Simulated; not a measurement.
Runs of the program on H. It takes space group I4/mmm (No. 139, tetragonal). The conventional cell has a = 3.383 Å, b = 3.383 Å, c = 4.117 Å, α = 90.00°, β = 90.00°, γ = 90.00°. H (site symmetry 4mm) has 1 H at 0.74 Å as nearest neighbours.

| level | cell | target pressure (GPa) | gap on the mesh (eV) | pressure (GPa) | relaxed volume (Å³/atom) |
| --- | --- | --- | --- | --- | --- |
| PBE | relaxed to 5 GPa | 5 | 7.91 | 5.0 | - |
| PBE+D3(BJ) | relaxed | - | (a) | 0.0 | 12.34 |
| PBE | relaxed | - | 9.34 | 0.0 | 15.74 |
| PBE+D3(BJ)-ATM | relaxed | - | 9.07 | 0.0 | (c) |
| PBE | relaxed to 20 GPa | 20 | (b) | 20.0 | - |

Alike in all rows: task relaxation of cell and atoms; potentials or basis built-in PAW; no spin polarisation; k mesh 11 × 11 × 11; cutoff (eV) 420; smearing fermi-dirac 0.05 eV.

Q: Estimate the missing entries.

A: (a) 9.06; (b) 6.33; (c) 12.32.

Caveats: odd divisions of the mesh miss points on the zone boundary, where band edges often lie, so the gap on the mesh can be too wide; the plane-wave basis is chosen anew once the cell has moved, so the energies of steps on either side of that aren't comparable; the volume moved by over 15 % (some runs).

A k mesh can miss the band edges.

Cost: 5 timed runs behind this (inputs of 2 atoms) took 4.7 to 8.4 s of wall time each (median 6.5 s), on 2 threads of Arm Neoverse V2. Of these: PBE+D3(BJ) cell relaxation, 4.7 s; PBE cell relaxation (3 runs), 6.2 to 8.4 s each. The times give a sense of scale, and aren't a controlled comparison. The hosts were shared with other jobs. The program was a development build.
